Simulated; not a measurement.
# Al2CoO4: the cost of one run

Computed with an electronic-structure code (DFT PBE+U (U_eff = 3.3 eV on Co 3d), scalar-relativistic, plane waves, PAW, unless a step's input says otherwise).

**1. Starting point**

Symmetry: Fd-3m, No. 227, cubic system. The conventional cell has a = 8.191 Å, b = 8.191 Å, c = 8.191 Å, α = 90.00°, β = 90.00°, γ = 90.00°. Around Al (site symmetry -3m) lie 6 O at 1.94 Å. Around Co (site symmetry -43m) lie 4 O at 1.98 Å. O (site symmetry 3m) has 3 Al at 1.94 Å and 1 Co at 1.98 Å as nearest neighbours.

Structure file:

```xyz
14
Lattice="0.0000 4.0955 4.0955 4.0955 0.0000 4.0955 4.0955 4.0955 0.0000" Properties=species:S:1:pos:R:3 pbc="T T T"
Al    3.0716    5.1193    3.0716
Al    5.1193    3.0716    3.0716
Al    3.0716    3.0716    5.1193
Al    5.1193    5.1193    5.1193
Co    0.0000    0.0000    0.0000
Co    2.0477    2.0477    2.0477
O     4.9995    3.1915    4.9995
O     7.0472    7.0472    7.0472
O     4.9995    4.9995    3.1915
O     3.1915    4.9995    4.9995
O     7.0472    5.2392    5.2392
O     5.2392    5.2392    7.0472
O     3.1915    3.1915    3.1915
O     5.2392    7.0472    5.2392
```

An earlier run at PBE+U (U_eff = 3.3 eV on Co 3d) left this cell at 9.813 Å³/atom and 0.02 GPa (4×4×4 mesh).

**2. Coarse mesh, to find the state of the open shells**

Contents of input.yaml:

```yaml
crystal:
  lattice:
    - [0.0, 4.0954707831, 4.0954707831]
    - [4.0954707831, 0.0, 4.0954707831]
    - [4.0954707831, 4.0954707831, 0.0]
  atoms:
    - { symbol: Al, position: [0.625, 0.125, 0.625] }
    - { symbol: Al, position: [0.125, 0.625, 0.625] }
    - { symbol: Al, position: [0.625, 0.625, 0.125] }
    - { symbol: Al, position: [0.625, 0.625, 0.625] }
    - { symbol: Co, position: [0.0, 0.0, 0.0], spin: 3.0 }
    - { symbol: Co, position: [0.25, 0.25, 0.25], spin: -3.0 }
    - { symbol: O, position: [0.3896337905, 0.8310986284, 0.3896337905] }
    - { symbol: O, position: [0.8603662095, 0.8603662095, 0.8603662095] }
    - { symbol: O, position: [0.3896337905, 0.3896337905, 0.8310986284] }
    - { symbol: O, position: [0.8310986284, 0.3896337905, 0.3896337905] }
    - { symbol: O, position: [0.4189013716, 0.8603662095, 0.8603662095] }
    - { symbol: O, position: [0.8603662095, 0.8603662095, 0.4189013716] }
    - { symbol: O, position: [0.3896337905, 0.3896337905, 0.3896337905] }
    - { symbol: O, position: [0.8603662095, 0.4189013716, 0.8603662095] }
basis:
  ecutwfc: 420
  ecutrho_ratio: 4
kpoints:
  mp_grid: { grid: [3, 3, 3] }
hamiltonian:
  xc: pbe
  hubbard: { sites: [{ species: Co, l: d, u_eff: 3.3 }] }
  pseudopotentials: { kind: paw, frozen_core: stored }
scf:
  occupations: { method: gaussian, width: 0.05 }
output:
  forces: true
  stress: true
  eigenvalues: true
  populations: true
  hubbard: { sites: [{ species: Co, l: d }] }
magnetization:
  spin_polarized: true
```

Started as:

```
dft run input.yaml --threads 4 --pin off --max-ram 10240MiB --backend cpu --events-out ev --progress --plain --runs-dir out
```

**Question.** How long does this run take on 4 threads of Arm Neoverse V1, shared host, and how much memory does it need?

About 6.6 s, with a peak of 0.57 GiB.
